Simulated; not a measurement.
**Symmetry broken, then relaxed in ZnO$_{2}$**

Method: DFT PBE, scalar-relativistic, plane waves, PAW. Cutoff 420 eV, Γ-centred 4×4×4 k-points, Gaussian smearing of 0.05 eV. No spin polarisation. Energies are free energies at this smearing, counted from the undisturbed cell; pressure is positive in compression.

Reference structure (relaxed at this level; it needn't be the usual structure):

```
Zn O
1.0
     4.94893    0.00000    0.00000
     0.00000    4.94893    0.00000
     0.00000    0.00000    4.94893
Zn O
4 8
Direct
  0.00000 0.50000 0.50000
  0.50000 0.50000 0.00000
  0.50000 0.00000 0.50000
  0.00000 0.00000 0.00000
  0.41284 0.08716 0.91284
  0.08716 0.91284 0.41284
  0.91284 0.41284 0.08716
  0.58716 0.58716 0.58716
  0.41284 0.41284 0.41284
  0.08716 0.58716 0.91284
  0.91284 0.08716 0.58716
  0.58716 0.91284 0.08716
```

The atoms are displaced (Å, in the unstrained cell):

| atom | ux | uy | uz |
| --- | --- | --- | --- |
| Zn1 | -0.025 | 0.001 | -0.010 |
| Zn2 | 0.000 | 0.013 | 0.007 |
| Zn3 | 0.018 | -0.023 | -0.009 |
| Zn4 | -0.003 | -0.010 | 0.004 |
| O5 | -0.011 | 0.000 | 0.003 |
| O6 | -0.008 | 0.005 | -0.001 |
| O7 | -0.008 | -0.006 | 0.001 |
| O8 | 0.012 | 0.007 | -0.002 |
| O9 | 0.008 | 0.005 | -0.016 |
| O10 | -0.006 | 0.001 | 0.010 |
| O11 | 0.001 | 0.000 | 0.006 |
| O12 | 0.020 | 0.007 | 0.006 |

The cell is strained by (0.0239, -0.0030, -0.0210, 0.0080, -0.0102, 0.0360) (xx, yy, zz, yz, xz, xy; engineering shear). Cell and atoms are then relaxed.

**Question.** Does the relaxation return to the undisturbed structure?

**Answer.** Yes (up to a choice of domain or origin): same space group and volume, and an energy 0.0 meV/atom from it. The disturbance itself cost 9.5 meV/atom. The final space group reads Pa-3 (tolerance 0.05 Å) and the volume changes by -0.01 %.

Final structure:

```yaml
crystal:
  lattice:
    - [4.95022, 0.00071, -0.00028]
    - [0.00072, 4.94859, 0.00022]
    - [-0.00029, 0.00022, 4.94734]
  atoms:
    - { symbol: Zn, position: [0.00001, 0.50000, 0.50001] }
    - { symbol: Zn, position: [0.50001, 0.50000, 0.99999] }
    - { symbol: Zn, position: [0.49999, 0.00000, 0.50000] }
    - { symbol: Zn, position: [0.99999, 0.00001, 0.00000] }
    - { symbol: O, position: [0.41283, 0.08717, 0.91283] }
    - { symbol: O, position: [0.08716, 0.91283, 0.41285] }
    - { symbol: O, position: [0.91288, 0.41287, 0.08718] }
    - { symbol: O, position: [0.58715, 0.58713, 0.58717] }
    - { symbol: O, position: [0.41286, 0.41287, 0.41281] }
    - { symbol: O, position: [0.08713, 0.58715, 0.91283] }
    - { symbol: O, position: [0.91283, 0.08717, 0.58714] }
    - { symbol: O, position: [0.58717, 0.91283, 0.08718] }
```

The relaxation, step by step (energy from the first step; small jumps at an unchanged geometry come where the plane waves are selected anew for the new cell):

```csv
step,ΔE (meV/atom),largest force component (eV/Å),pressure (GPa)
1,0.0,0.476,0.29
2,-6.3,0.314,-0.09
3,-7.9,0.148,-0.03
4,-8.9,0.003,-0.01
5,-9.4,0.002,0.07
6,-9.4,0.001,0.01
7,-9.5,0.001,0.01
```

Cost: 3 runs of about 3.4 core-minutes in all, on Arm Neoverse V2 (shared hosts).